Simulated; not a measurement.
Crystal: CuO.

```
Cu O
1.0
     0.00000    2.11656    2.11656
     2.11656    0.00000    2.11656
     2.11656    2.11656    0.00000
Cu O
1 1
Direct
  0.02950 0.02810 0.90803
  0.47050 0.47190 0.59197
```

The cell comes from a database or a generator and needn't be the stable form of this composition.

Base run:

- Program: an electronic-structure code
- Functional: PBE
- Potentials or basis: built-in PAW
- Cutoff: 300 eV
- Density cutoff: 1200 eV
- k mesh: 11 × 11 × 11
- Occupations: fermi-dirac, width 0.05 eV
- Spin: no spin polarisation

Its results: band gap on the k mesh none (metal or under the smearing width); pressure 17.8 GPa; largest force 0.841 eV/Å.

Problem. The run is repeated on the same cell with these changes: cutoff from 300 eV to 420 eV (not typed: the program's choice for these potentials); hubbard terms from none to Cu d U = 5.3 eV; hubbard projectors from none to ortho-atomic (the default). What comes out?

Solution. Band gap on the k mesh none (metal or under the smearing width); pressure 21.3 GPa; largest force 1.267 eV/Å.

Caveats: an odd number of electrons without spin polarisation forces a metal; a magnetic or distorted state may lie lower; the run has no spin polarisation; so large a pressure means that the cell lies far from this level's equilibrium, or that cutoff or potentials fall short (some runs); the pressure holds a Pulay correction of +44.0 GPa for the finite cutoff (some runs); semilocal functionals often make such compounds metallic where correlation or magnetic order opens a gap, which also shifts bond lengths (some runs); the cutoff lies under the one recommended for these potentials (some runs).

Wall times with 2 atoms in the input: PBE single point, 6.6 s; PBE+U band structure, 23 s. They ran on 2 threads of Arm Neoverse V1. Launch command: `dft run input.yaml --threads 2 --pin off --max-ram 5632MiB --backend cpu --events-out ev --progress --plain --runs-dir out`. The times give a sense of scale, and aren't a controlled comparison. The hosts were shared, so the times are rough. The program was a development build.
